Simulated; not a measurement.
**Tuning gaps by epitaxial strain**

Plane-wave DFT, PBEsol, scalar-relativistic PAW potentials, cutoff 420 eV, no spin-orbit coupling; no spin polarisation. Equal strain along a and b of the conventional cell, c and the atoms relaxed; gaps sought over the whole zone.

```csv
crystal,strain: gap (eV)
Na₂Te (Fm-3m),-4.5 %: 2.069; -3.0 %: 2.063; -1.5 %: 2.045; +0.0 %: 2.020; +1.5 %: 1.938; +3.0 %: 1.856; +4.5 %: 1.774
HgBr (I4/mmm),-3.0 %: 1.498; -2.0 %: 1.608; -1.0 %: 1.714; +0.0 %: 1.814; +1.0 %: 1.916; +2.0 %: 2.010; +3.0 %: 2.100
BeS (F-43m),-4.5 %: 2.382; -3.0 %: 2.568; -1.5 %: 2.742; +0.0 %: 2.908; +1.5 %: 2.721; +3.0 %: 2.555; +4.5 %: 2.410
SnO₂ (P4_2/mnm),-4.5 %: 1.353; -3.0 %: 1.203; -1.5 %: 1.058; +0.0 %: 0.920; +1.5 %: 0.797; +3.0 %: 0.696; +4.5 %: 0.620
```

Problem. What are the slopes on either side of zero strain, and why can they differ?

Solution. Na₂Te (Fm-3m) -17 and -55; HgBr (I4/mmm) +100 and +102; BeS (F-43m) +111 and -125; SnO₂ (P4_2/mnm) -92 and -82 meV per % (over the first step on the compressive side, then on the tensile side; a positive slope means the gap grows as the plane is stretched). The slope drops from the first side to the second in Na₂Te (Fm-3m), BeS (F-43m). The gap is the smallest distance between any valence top and conduction valley, so its slope drops where another pair takes over. In Na₂Te (Fm-3m), BeS (F-43m) the shear part of the strain lowers the cubic symmetry and splits a degenerate band edge or a set of equal valleys, and whichever member moves into the gap sets it on each side of zero. Relaxations kept the strained cell's symmetry, so distortions at large strain weren't sought, and coherent films seldom hold more than 2 to 3 %. Splitting by shear is how strain cuts scattering and transport mass in Si and Ge channels; masses under strain weren't computed. The slope of one pair of band edges is as a rule more reliable than the Kohn–Sham gap, while the strain at which pairs cross shifts with the functional.

Spin-orbit coupling, left out, matters for the members with heavy elements.

Cost: about 14 core-minutes for the runs cited, on Intel Xeon Platinum 8375C (Ice Lake), Intel Xeon 6975P-C (Granite Rapids), Intel Xeon Platinum 8488C (Sapphire Rapids) (shared hosts).